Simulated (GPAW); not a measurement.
# YSb (Fm-3m) in GPAW: notebook

Aim: see how the results for YSb move with the level of theory and the settings. Levels: r2SCAN, TB-mBJ, LDA. Tasks: band structure, single point, equation of state.

Program: GPAW 26.7.0. These are calculated values, not measurements. Logs are shortened: lines on timing, memory, paths and dates and some standing lists are left out, and cuts for length are marked. The log counts tension as positive stress, the text compression.

**1. Starting point**

The structure is cubic, space group Fm-3m (No. 225). Conventional cell: a = 6.190 Å, b = 6.190 Å, c = 6.190 Å, α = 90.00°, β = 90.00°, γ = 90.00°. Sb (site symmetry m-3m) has 6 Y at 3.10 Å as nearest neighbours. Around Y (site symmetry m-3m) lie 6 Sb at 3.10 Å.

**2. Band structure, r2SCAN, spin-orbit coupling, no magnetisation**

Contents of run.py:

```python
import numpy as np
from ase.dft.bandgap import bandgap
from ase.io import read, write
from ase.units import GPa
from gpaw import GPAW, PW
from gpaw.spinorbit import soc_eigenstates

atoms = read('YSb.cif')

calc = GPAW(mode=PW(600),
            xc='MGGA_X_R2SCAN+MGGA_C_R2SCAN',
            kpts={'size': (6, 6, 6), 'gamma': True},
            occupations={'name': 'fermi-dirac', 'width': 0.05},
            nbands=24,
            convergence={'density': 1e-05, 'energy': 1e-05},
            maxiter=150,
            txt='gpaw.txt')
atoms.calc = calc
energy = atoms.get_potential_energy()
forces = atoms.get_forces()
stress = atoms.get_stress()
calc.write('gs.gpw')
write('result.traj', atoms)
print(f'Energy: {energy:.6f} eV')
print('Forces (eV/A):')
print(forces.round(4))
print('Stress (GPa):', (stress / GPa).round(3))
print('Fermi level:', round(calc.get_fermi_level(), 4), 'eV')
print(f'Gap: {bandgap(calc)[0]:.4f} eV, direct: {bandgap(calc, direct=True)[0]:.4f} eV')

path = atoms.cell.bandpath('GXWKGLUWLK,UX', npoints=100, eps=1e-4)
bs_calc = calc.fixed_density(kpts=path, symmetry='off', nbands=37,
                             convergence={'bands': 'CBM+6.0', 'eigenstates': 1e-6}, txt='bands.txt')
bs = bs_calc.band_structure()
bs.write('bs.json')
print(f'Gap on the path: {bandgap(bs_calc)[0]:.4f} eV')

soc = soc_eigenstates(bs_calc, theta=90, phi=45, ignore_xc_potential=True)
np.savetxt('soc_bands.dat', soc.eigenvalues(), fmt='%.4f')
mesh = soc_eigenstates('gs.gpw', theta=90, phi=45, ignore_xc_potential=True)
np.savetxt('soc_mesh.dat', mesh.eigenvalues(), fmt='%.4f')
print('Fermi level with spin-orbit coupling:', round(mesh.fermi_level, 4), 'eV')
```

Contents of YSb.cif:

```cif
data_YSb
_cell_length_a 4.37699098
_cell_length_b 4.37699098
_cell_length_c 4.37699098
_cell_angle_alpha 60.00000000
_cell_angle_beta 60.00000000
_cell_angle_gamma 60.00000000
_space_group_name_H-M_alt 'P1'
_space_group_name_Hall 'P 1'
_space_group_IT_number 1
loop_
_space_group_symop_operation_xyz
'x,y,z'
loop_
_atom_site_label
_atom_site_type_symbol
_atom_site_symmetry_multiplicity
_atom_site_Wyckoff_symbol
_atom_site_fract_x
_atom_site_fract_y
_atom_site_fract_z
_atom_site_occupancy
Sb1 Sb 1 a 0.0000000000 0.0000000000 0.0000000000 1
Y1 Y 1 a 0.5000000000 0.5000000000 0.5000000000 1
```

Potentials or basis: GPAW PAW data sets (gpaw-data 1.2.1), pw.

The run is started by

```bash
$ OMP_NUM_THREADS=1 python run.py
```

gpaw.txt:

```text
__  _  _
 | _ |_)|_||  |
 |__||  | ||/\| - 26.7.0

Input parameters:
  mode=PW(ecut=600.0),
  convergence={'density': 1e-05, 'energy': 1e-05},
  kpts=MonkhorstPack(size=(6, 6, 6), gamma=True),
  maxiter=150,
  nbands=24,
  occupations=Occupations(name='fermi-dirac', width=0.05),
  xc=XC(name='MGGA_X_R2SCAN+MGGA_C_R2SCAN')

Diagonalizing LCAO Hamiltonian
Converting LCAO to pw mode

                    Y

       Sb

Atoms  # Å, Bohr magnetons
|   | symbol |        x |        y |        z |    initial magnetic moments |
|---|--------|----------|----------|----------|-----------------------------|
| 0 |     Sb | 0.000000 | 0.000000 | 0.000000 | ( 0.0000,  0.0000,  0.0000) |
| 1 |      Y | 4.376991 | 2.527057 | 1.786899 | ( 0.0000,  0.0000,  0.0000) |

Unit cell  # Å
| periodic |        x |        y |        z |  lengths |    angles |
|----------|----------|----------|----------|----------|-----------|
|      yes | 4.376991 | 0.000000 | 0.000000 | 4.376991 | 60.000000 |
|      yes | 2.188495 | 3.790585 | 0.000000 | 4.376991 | 60.000000 |
|      yes | 2.188495 | 1.263528 | 3.573798 | 4.376991 | 60.000000 |

Number of symmetries: 48
Symmetry operations  # r_c * U_cc + t_c -> r_c
|    | kind |            matrix            |
|----|------|------------------------------|
|  0 |  σ   |  1, 0, 0,  1, 0,-1,  1,-1, 0 |
|  1 |  C2  |  1, 0, 0,  1,-1, 0,  1, 0,-1 |
|  2 |  E   |  1, 0, 0,  0, 1, 0,  0, 0, 1 |
|  3 |  σ   |  1, 0, 0,  0, 0, 1,  0, 1, 0 |
|  4 |  C4  |  1, 0,-1,  1, 0, 0,  1,-1, 0 |
|  5 |  S6  |  1, 0,-1,  1,-1, 0,  1, 0, 0 |
|  6 |  σ   |  1, 0,-1,  0, 1,-1,  0, 0,-1 |
|  7 |  C3  |  1, 0,-1,  0, 0,-1,  0, 1,-1 |
|  8 |  S6  |  1,-1, 0,  1, 0, 0,  1, 0,-1 |
|  9 |  C4  |  1,-1, 0,  1, 0,-1,  1, 0, 0 |
| 10 |  C3  |  1,-1, 0,  0,-1, 1,  0,-1, 0 |
| 11 |  σ   |  1,-1, 0,  0,-1, 0,  0,-1, 1 |
| 12 |  σ   |  0, 1, 0,  1, 0, 0,  0, 0, 1 |
| 13 |  C4  |  0, 1, 0,  0, 1,-1, -1, 1, 0 |
| 14 |  C3  |  0, 1, 0,  0, 0, 1,  1, 0, 0 |
| 15 |  S6  |  0, 1, 0, -1, 1, 0,  0, 1,-1 |
| 16 |  C2  |  0, 1,-1,  1, 0,-1,  0, 0,-1 |
| 17 |  σ   |  0, 1,-1,  0, 1, 0, -1, 1, 0 |
| 18 |  S4  |  0, 1,-1,  0, 0,-1,  1, 0,-1 |
| 19 |  C4  |  0, 1,-1, -1, 1, 0,  0, 1, 0 |
| 20 |  C3  |  0, 0, 1,  1, 0, 0,  0, 1, 0 |
| 21 |  σ   |  0, 0, 1,  0, 1, 0,  1, 0, 0 |
| 22 |  S6  |  0, 0, 1,  0,-1, 1, -1, 0, 1 |
| 23 |  C4  |  0, 0, 1, -1, 0, 1,  0,-1, 1 |
| 24 |  S4  |  0, 0,-1,  1, 0,-1,  0, 1,-1 |
| 25 |  C3  |  0, 0,-1,  0, 1,-1,  1, 0,-1 |
| 26 |  C2  |  0, 0,-1,  0,-1, 0, -1, 0, 0 |
| 27 |  S6  |  0, 0,-1, -1, 0, 0,  0,-1, 0 |
| 28 |  S4  |  0,-1, 1,  1,-1, 0,  0,-1, 0 |
| 29 |  C4  |  0,-1, 1,  0, 0, 1, -1, 0, 1 |
| 30 |  C2  |  0,-1, 1,  0,-1, 0,  1,-1, 0 |
| 31 |  σ   |  0,-1, 1, -1, 0, 1,  0, 0, 1 |
| 32 |  C3  |  0,-1, 0,  1,-1, 0,  0,-1, 1 |
| 33 |  S6  |  0,-1, 0,  0, 0,-1, -1, 0, 0 |
| 34 |  S4  |  0,-1, 0,  0,-1, 1,  1,-1, 0 |
| 35 |  C2  |  0,-1, 0, -1, 0, 0,  0, 0,-1 |
| 36 |  C2  | -1, 1, 0,  0, 1, 0,  0, 1,-1 |
| 37 |  S6  | -1, 1, 0,  0, 1,-1,  0, 1, 0 |
| 38 |  S4  | -1, 1, 0, -1, 0, 1, -1, 0, 0 |
| 39 |  C3  | -1, 1, 0, -1, 0, 0, -1, 0, 1 |
| 40 |  S6  | -1, 0, 1,  0, 0, 1,  0,-1, 1 |
| 41 |  C2  | -1, 0, 1,  0,-1, 1,  0, 0, 1 |
| 42 |  C3  | -1, 0, 1, -1, 1, 0, -1, 0, 0 |
| 43 |  S4  | -1, 0, 1, -1, 0, 0, -1, 1, 0 |
| 44 |  C2  | -1, 0, 0,  0, 0,-1,  0,-1, 0 |
| 45 |  i   | -1, 0, 0,  0,-1, 0,  0, 0,-1 |
| 46 |  σ   | -1, 0, 0, -1, 1, 0, -1, 0, 1 |
| 47 |  C2  | -1, 0, 0, -1, 0, 1, -1, 1, 0 |

BZ-sampling:
  Number of BZ points: 216
  Number of IBZ points: 16

  Monkhorst-Pack size: [6, 6, 6]
  Monkhorst-Pack shift: [0.08333333333333333, 0.08333333333333333, 0.08333333333333333]

K-points  # in reciprocal-cell coordinates
|     |                                coordinates |     weight |
|-----|--------------------------------------------|------------|
|   0 | (  0.00000000,   0.00000000,   0.00000000) | 0.00462963 |
|   1 | (  0.16666667,   0.16666667,   0.00000000) | 0.02777778 |
|   2 | (  0.16666667,   0.16666667,   0.16666667) | 0.03703704 |
|   3 | (  0.33333333,   0.16666667,   0.16666667) | 0.05555556 |
|   4 | (  0.33333333,   0.33333333,  -0.33333333) | 0.05555556 |
|   5 | (  0.33333333,   0.33333333,   0.00000000) | 0.02777778 |
|   6 | (  0.33333333,   0.33333333,   0.16666667) | 0.11111111 |
|   7 | (  0.33333333,   0.33333333,   0.33333333) | 0.03703704 |
|   8 | (  0.50000000,   0.33333333,  -0.33333333) | 0.11111111 |
|   9 | (  0.50000000,   0.33333333,  -0.16666667) | 0.05555556 |
| ... |                                            |            |
|  15 | (  0.50000000,   0.50000000,   0.50000000) | 0.01851852 |

Plane wave coefficients: 2006
Cutoff: 600.0 eV

Spin-components: 1 (collinear spins)
Bands:           24
Projectors:      12
Spin-degeneracy: 2
Datatype:        complex128

Parallelization:
  kpt:    1
  domain: 1
  band:   1

Density:
  Valence electrons: 26.0
  Components: 1
  Grid points: [25 25 25]
  Charge: 0.0  # |e|

Potential:
  Grid points: [25 25 25]

species:
  Sb:
    name:    Antimony
    Z:       51.0
    valence: 15
    core:    36
    charge:  0.0  # [|e|]
    compensation charges:
      type: gauss
      rc: 0.36  # [Å]
      lmax: 2
    cutoffs:
      filter: 2.23  # [Å]
      core: 2.23  # [Å]
    projectors
    | kind |    occ | energy [eV] | rcut [Å] |
    |------|--------|-------------|----------|
    |   5s |  2.000 |     -12.815 |    1.154 |
    |   5p |  3.000 |      -4.830 |    1.233 |
    |   4d | 10.000 |     -33.514 |    1.196 |
    |    s |        |      14.396 |    1.154 |
    |    p |        |      22.381 |    1.233 |
    |    d |        |      -6.303 |    1.196 |

    Using partial waves for Sb as LCAO basis

  Y:
    name:    Yttrium
    Z:       39.0
    valence: 11
    core:    28
    charge:  0.0  # [|e|]
    compensation charges:
      type: gauss
      rc: 0.40  # [Å]
      lmax: 2
    cutoffs:
      filter: 2.39  # [Å]
      core: 1.70  # [Å]
    projectors
    | kind |    occ | energy [eV] | rcut [Å] |
    |------|--------|-------------|----------|
    |   4s |  2.000 |     -47.973 |    1.328 |
    |   5s |  2.000 |      -4.101 |    1.328 |
    |   4p |  6.000 |     -27.921 |    1.318 |
    |   5p |  0.000 |      -1.441 |    1.318 |
    |   4d |  1.000 |      -2.517 |    1.286 |
    |    d |        |      24.695 |    1.286 |

    Using partial waves for Y as LCAO basis

Reference energy: -268372.942181  # eV

eigensolver:
  PPCG
  Converge bands: occupied
  niter=2

density mixing:
  MSR1-Mixer
  Pratt-step length: 0.05
  Maximum mixing coefficient: 0.75
  Old densities: 10
  SVD Regularization: 0.005
  Good broyden scale: 1.0
  Trust region scale: 1.0
  Backstep threshold: 4.0
  History deletion threshold: 6.0
  Fourier metric: weight=20.0, sigma=0.015

occupation numbers:
  Fermi-Dirac:
    width: 0.0500  # eV

poisson solver:
  ecut: 4800.0  # eV

xc functional:
  name: MGGA_X_R2SCAN+MGGA_C_R2SCAN with 2 nearest neighbor stencil

convergence criteria:
- Maximum integral of absolute [dens]ity change: 1e-05 electrons / valence electron
- Maximum [total energy] change in last 3 cyles: 1e-05 eV / valence electron
- Maximum integral of absolute [eigenst]ate change: 4e-08 eV^2 / valence electron
maximum number of iterations: 150

SCF iterations
|iter     | |      energy | eigst |  dens |
|---------|-|-------------|-------|-------|
|iter:   1| |  -42.506420 | +0.10 |       |
|iter:   2| |  -38.069794 | -1.14 | -1.34 |
|iter:   3| |-165622.556941 | +4.88 | -1.31 |
|iter:   4| |    5.650130 | +3.48 | +1.34 |
|iter:   5| |  -37.819362 | +1.19 | -0.68 |
|iter:   6| |  -37.990801 | -0.39 | -1.83 |
|iter:   7| |  -37.999830 | -1.75 | -2.08 |
|iter:   8| |  -37.997671 | -3.17 | -2.26 |
|iter:   9| |  -37.997973 | -4.26 | -2.78 |
|iter:  10| |  -37.997930 | -5.34 | -3.05 |
|iter:  11| |  -37.997925c| -6.79 | -3.29 |
|iter:  12| |  -37.997922c| -7.01 | -3.44 |
|iter:  13| |  -37.997921c| -7.13 | -3.66 |
|iter:  14| |  -37.997921c| -7.13 | -3.90 |
|iter:  15| |  -37.997921c| -7.94c| -4.55 |
|iter:  16| |  -37.997921c| -8.63c| -5.95c|

Converged in 16 steps
Energy contributions relative to reference atoms: (reference = -268372.942181)

Energy contributions:
  Kinetic:           0.512162
  Coulomb:          -0.753205
  Zero:             -0.256500
  External:          0.000000
  Xc:              -37.499789
  Entropy:          -0.001178
  Spinorbit:         0.000000
  ----------------------------
  Free energy:     -37.998510
  Extrapolated:    -37.997921

dipole moment: (-31.485886, -18.178385, -12.854059)  # |e|*Ang

Fermi level: 6.721
Eigenvalues  # (at kpt = [0.000, 0.000, 0.000])
| band index |      eig [eV] | occ [0-2] |
|------------|---------------|-----------|
|          0 |       -37.723 |     2.000 |
|        ... |               |           |
|          2 |       -21.869 |     2.000 |
|          3 |       -21.836 |     2.000 |
|          4 |       -21.836 |     2.000 |
|          5 |       -21.836 |     2.000 |
|          6 |       -17.023 |     2.000 |
|          7 |       -17.023 |     2.000 |
[... 8 lines left out ...]
|         16 |         8.621 |     0.000 |
|         17 |         8.622 |     0.000 |
|        ... |               |           |
|         23 |        19.150 |     0.000 |

No gap
No difference between direct/indirect transitions

Forces  # eV/Ang
|       x |        y |        z |
|---------|----------|----------|
| 0.00000 | -0.00000 |  0.00000 |  # Sb   0
| 0.00000 | -0.00000 | -0.00000 |  # Y    1

Stress tensor  # eV/Ang^3
|         x |         y |         z |
|-----------|-----------|-----------|
| -0.003265 |  0.000000 |  0.000000 |
|  0.000000 | -0.003265 | -0.000000 |
|  0.000000 | -0.000000 | -0.003265 |

# Writing to gs.gpw (mode='')
```

Run time: 3.7 min. Hardware: 1 thread of Arm Neoverse V1, shared host; peak memory 0.57 GiB.

Results:

```yaml
Free_energy: -37.9985 eV
Pressure: 0.5 GPa
Band_gap_along_the_path: none (metal or under the smearing width)
```

Levels at the corners of the path, in eV from the Fermi level:
```
point  band 24  band 25  band 26  band 27  band 28  band 29
    Γ     0.94     0.94     0.94     1.33     1.33     1.33
    X    -1.10    -0.63    -0.63    -0.21    -0.21     2.69
    W    -2.44    -2.25    -2.25     2.57     2.57     2.67
    K    -2.69    -1.45    -1.45     1.32     1.32     3.48
    Γ     0.94     0.94     0.94     1.33     1.33     1.33
    L    -2.04    -1.76    -1.76     3.22     3.22     3.24
    U    -2.69    -1.45    -1.45     1.32     1.32     3.48
    W    -2.44    -2.25    -2.25     2.57     2.57     2.67
    L    -2.04    -1.76    -1.76     3.22     3.22     3.24
    K    -2.69    -1.45    -1.45     1.32     1.32     3.48
    U    -2.69    -1.45    -1.45     1.32     1.32     3.48
    X    -1.10    -0.63    -0.63    -0.21    -0.21     2.69
```

Caveat: spin-orbit coupling was added after a scalar SCF, so levels and gaps hold it while energy, forces, pressure and moments don't; this program's spin-orbit splittings come out too wide for heavy elements; the PAW data sets were made with another functional, which shifts forces and pressure a little.

**3. Single point, TB-mBJ**

Contents of run.py:

```python
from ase.dft.bandgap import bandgap
from ase.io import read, write
from gpaw import GPAW, PW

atoms = read('YSb.xyz')

calc = GPAW(mode=PW(600),
            xc='TB09',
            kpts={'size': (6, 6, 6), 'gamma': True},
            occupations={'name': 'fermi-dirac', 'width': 0.05},
            nbands=24,
            convergence={'density': 1e-05, 'energy': 1e-05},
            eigensolver='cg',
            maxiter=150,
            txt='gpaw.txt')
atoms.calc = calc
energy = atoms.get_potential_energy()
calc.write('gs.gpw')
write('result.traj', atoms)
print('Fermi level:', round(calc.get_fermi_level(), 4), 'eV')
print(f'Gap: {bandgap(calc)[0]:.4f} eV, direct: {bandgap(calc, direct=True)[0]:.4f} eV')
```

Contents of YSb.xyz:

```xyz
2
Lattice="0.0000000000 3.0950000000 3.0950000000 3.0950000000 0.0000000000 3.0950000000 3.0950000000 3.0950000000 0.0000000000" Properties=species:S:1:pos:R:3 pbc="T T T"
Sb     0.0000000000      0.0000000000      0.0000000000
Y      3.0950000000      3.0950000000      3.0950000000
```

Potentials or basis: GPAW PAW data sets for LDA (gpaw-data 1.2.1), pw.

The run is started by

```bash
$ OMP_NUM_THREADS=1 python run.py
```

Run time: 50 s. Hardware: 1 thread of Arm Neoverse V1, shared host; peak memory 0.35 GiB.

Results (log left out):

```yaml
Band_gap_on_the_k_mesh: none (metal or under the smearing width)
```

Levels at points of the mesh, in eV from the Fermi level:
```csv
k point,band 9,band 10,band 11,band 12,band 13,band 14,band 15,band 16,band 17,band 18
"(0.00, 0.00, 0.00)",-23.16,-9.68,0.73,0.73,0.73,1.28,1.28,1.28,1.60,1.60
"(0.50, 0.50, 0.00)",-23.19,-8.58,-2.76,-0.69,-0.69,-0.16,2.36,3.24,3.64,3.64
"(0.50, 0.50, 0.50)",-23.15,-8.28,-3.98,-1.77,-1.77,2.99,2.99,3.34,3.76,6.33
```

Caveat: a model potential gives levels but no total energy; the PAW data sets were made with another functional, which shifts forces and pressure a little. The run has no spin-orbit coupling, so splittings on Sb are missing.

**4. Equation of state, LDA**

Contents of run.py:

```python
from ase import Atoms
from ase.eos import EquationOfState
from ase.io import Trajectory
from ase.units import GPa
from gpaw import GPAW, PW, setup_paths

setup_paths.insert(0, '.')

atoms = Atoms(['Sb', 'Y'],
              cell=[[0.0, 3.095, 3.095],
                    [3.095, 0.0, 3.095],
                    [3.095, 3.095, 0.0]],
              scaled_positions=[[0.0, 0.0, 0.0],
                                [0.5, 0.5, 0.5]],
              pbc=True)

traj = Trajectory('eos.traj', 'w')
volumes, energies = [], []
for x in [0.94, 0.96, 0.98, 1.0, 1.02, 1.04, 1.06]:
    a = atoms.copy()
    a.set_cell(atoms.cell * x**(1 / 3), scale_atoms=True)
    calc = GPAW(mode=PW(600),
                xc='LDA',
                kpts={'size': (6, 6, 6), 'gamma': True},
                occupations={'name': 'fermi-dirac', 'width': 0.05},
                setups={'Sb': 'jth', 'Y': 'jth'},
                nbands=-11,
                convergence={'density': 1e-05, 'energy': 1e-05},
                maxiter=150,
                txt=f'eos-{x:.2f}.txt')
    a.calc = calc
    energies.append(a.get_potential_energy(force_consistent=True))
    volumes.append(a.get_volume())
    p = -a.get_stress()[:3].mean() / GPa
    calc.write(f'eos-{x:.2f}.gpw')
    traj.write(a)
    print(f'{x:.2f} {volumes[-1]:10.4f} A^3 {energies[-1]:14.6f} eV {p:9.3f} GPa', flush=True)

v0, e0, B = EquationOfState(volumes, energies, eos='birchmurnaghan').fit()
print(f'V0 = {v0:.4f} A^3, E0 = {e0:.6f} eV, B0 = {B / GPa:.2f} GPa')
```

Potentials or basis: JTH PAW 2.0, LDA, pw.

The run is started by

```bash
$ OMP_NUM_THREADS=1 python run.py
```

The program printed:

```text
__  _  _
 | _ |_)|_||  |
 |__||  | ||/\| - 26.7.0

Input parameters:
  mode=PW(ecut=600.0),
  convergence={'density': 1e-05, 'energy': 1e-05},
  kpts=MonkhorstPack(size=(6, 6, 6), gamma=True),
  maxiter=150,
  nbands=-11,
  occupations=Occupations(name='fermi-dirac', width=0.05),
  setups={'Sb': 'jth', 'Y': 'jth'},
  xc=XC(name='LDA')

Diagonalizing LCAO Hamiltonian
Converting LCAO to pw mode

                Y

       Sb

Atoms  # Å, Bohr magnetons
|   | symbol |        x |        y |        z |    initial magnetic moments |
|---|--------|----------|----------|----------|-----------------------------|
| 0 |     Sb | 0.000000 | 0.000000 | 0.000000 | ( 0.0000,  0.0000,  0.0000) |
| 1 |      Y | 3.053171 | 3.053171 | 3.053171 | ( 0.0000,  0.0000,  0.0000) |

Unit cell  # Å
| periodic |        x |        y |        z |  lengths |    angles |
|----------|----------|----------|----------|----------|-----------|
|      yes | 0.000000 | 3.053171 | 3.053171 | 4.317835 | 60.000000 |
|      yes | 3.053171 | 0.000000 | 3.053171 | 4.317835 | 60.000000 |
|      yes | 3.053171 | 3.053171 | 0.000000 | 4.317835 | 60.000000 |

Number of symmetries: 48
[... 195 lines left out ...]
|iter:   9| |  -12.253693c| -8.63c| -5.36c|

Converged in 9 steps
Energy contributions relative to reference atoms: (reference = -268232.323288)

Energy contributions:
  Kinetic:          11.128897
  Coulomb:         -10.424318
  Zero:             -0.028651
  External:          0.000000
  Xc:              -12.926896
  Entropy:          -0.005451
  Spinorbit:         0.000000
  ----------------------------
  Free energy:     -12.256418
  Extrapolated:    -12.253693

dipole moment: (-21.950368, -21.950368, -21.950368)  # |e|*Ang

Fermi level: 6.670
Eigenvalues  # (at kpt = [0.000, 0.000, 0.000])
| band index |      eig [eV] | occ [0-2] |
|------------|---------------|-----------|
|          0 |       -35.745 |     2.000 |
|        ... |               |           |
|          2 |       -21.020 |     2.000 |
|          3 |       -20.992 |     2.000 |
|          4 |       -20.992 |     2.000 |
|          5 |       -20.992 |     2.000 |
|          6 |       -15.760 |     2.000 |
|          7 |       -15.760 |     2.000 |
[... 8 lines left out ...]
|         16 |         8.621 |     0.000 |
|         17 |         8.621 |     0.000 |
|        ... |               |           |
|         23 |        19.055 |     0.000 |

No gap
No difference between direct/indirect transitions

Stress tensor  # eV/Ang^3
|        x |        y |        z |
|----------|----------|----------|
| 0.010002 | 0.000000 | 0.000000 |
| 0.000000 | 0.010002 | 0.000000 |
| 0.000000 | 0.000000 | 0.010002 |

# Writing to eos-0.96.gpw (mode='')
```

eos-0.94.txt:

```text
SCF iterations
|iter     | |      energy | eigst |  dens |
|---------|-|-------------|-------|-------|
|iter:   1| |  -12.622342 | -1.06 |       |
|iter:   2| |  -12.547739 | -2.61 | -1.29 |
|iter:   3| |  -12.260245 | -1.97 | -1.33 |
|iter:   4| |  -12.259946 | -3.61 | -2.06 |
|iter:   5| |  -12.260000 | -4.44 | -2.41 |
|iter:   6| |  -12.259979c| -5.77 | -3.26 |
|iter:   7| |  -12.259979c| -7.14 | -4.02 |
[... 42 lines left out ...]
|        ... |               |           |
|         23 |        19.478 |     0.000 |

No gap
No difference between direct/indirect transitions

Stress tensor  # eV/Ang^3
|         x |         y |         z |
|-----------|-----------|-----------|
|  0.001364 | -0.000000 | -0.000000 |
| -0.000000 |  0.001364 |  0.000000 |
| -0.000000 |  0.000000 |  0.001364 |

# Writing to eos-0.94.gpw (mode='')
```

It took 100 s on 1 thread of Arm Neoverse V1, shared host; peak memory 0.24 GiB.

Results:

```
Equilibrium volume : 27.84 Å³/atom (rough: see the caveat)
Bulk modulus       : 70 GPa (rough)
```

Energy against volume, from the lowest point:
| volume (Å³/atom) | energy (meV/atom) |
| --- | --- |
| 27.868 | 0.00 |
| 28.461 | 3.13 |
| 29.054 | 10.76 |
| 29.647 | 23.17 |
| 30.240 | 39.31 |
| 30.833 | 59.17 |
| 31.426 | 81.88 |

Caveat: the minimum lies near or beyond the end of the volumes run; the program truncates these outside data sets.
